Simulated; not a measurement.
## Deforming YSb

```xyz
2
Lattice="0.0000 3.0950 3.0950 3.0950 0.0000 3.0950 3.0950 3.0950 0.0000" Properties=species:S:1:pos:R:3 pbc="T T T"
Y     3.0950    3.0950    3.0950
Sb    0.0000    0.0000    0.0000
```

Atom numbers follow the list: Y1, Sb2.

The cell is COD entry 1537612, as deposited and not checked against the literature; nothing was relaxed. It differs from other determinations.

Spin–orbit coupling is left out, though it moves levels of the heavy atoms by tenths of an eV or more.

The calculation used DFT, PBE, all-electron LAPW, scalar-relativistic.

Numerical set-up: a Γ-centred 11×11×11 k mesh, Fermi–Dirac smearing of 0.03 eV, basis error target 1 meV/atom, no spin polarisation.

The unchanged cell is at 0.41 GPa, so energy changes include a term −P ΔV where the volume moves.

In a metal, stresses and small energies carry noise from the k mesh.

x, y and z are the Cartesian axes of the cell as listed; fractional coordinates follow a strain, and an engineering shear is twice the off-diagonal strain component.

**Question.** With this change (equal xy, yz and zx engineering shear strains of +4 %), what becomes of the energy and stress?

**Answer.** Energy change +11 meV/atom; stress change (xx, yy, zz, yz, xz, xy) 0.02, 0.02, 0.02, -0.99, -0.99, -0.99 GPa, compression positive.

**Question.** With this change (z strained by +4 % at fixed volume), what becomes of the energy and stress?

**Answer.** Energy change +26 meV/atom; stress change (xx, yy, zz, yz, xz, xy) 2.86, 2.86, -4.10, 0.00, 0.00, 0.00 GPa, compression positive.

**Question.** With this change (atom 2 (Sb) moved by (0.0000, 0.0000, 0.1200) Å), what becomes of the energy and stress and forces?

**Answer.** Energy change +18 meV/atom; stress change (xx, yy, zz, yz, xz, xy) -0.02, -0.02, 1.04, 0.00, 0.00, 0.00 GPa, compression positive; change of the force on Sb2 (0.000, 0.000, -0.597) eV/Å.

**Question.** What force constant does this one finite step give for Sb2 along its displacement (all its periodic images move with it)?

**Answer.** k = −ΔF·u/|u|² = 4.97 eV/Å², so the force pulls the atom back.

Run times: 4 timed runs behind this (inputs of 2 atoms) needed 24 to 49 s of wall time each, on one thread of Arm Neoverse V2. Launch command: `dft run input.yaml --threads 1 --pin off --max-ram 2048MiB --backend cpu --events-out ev --progress --plain --runs-dir out`. The hosts were shared, so the times are rough. The program was a development build.
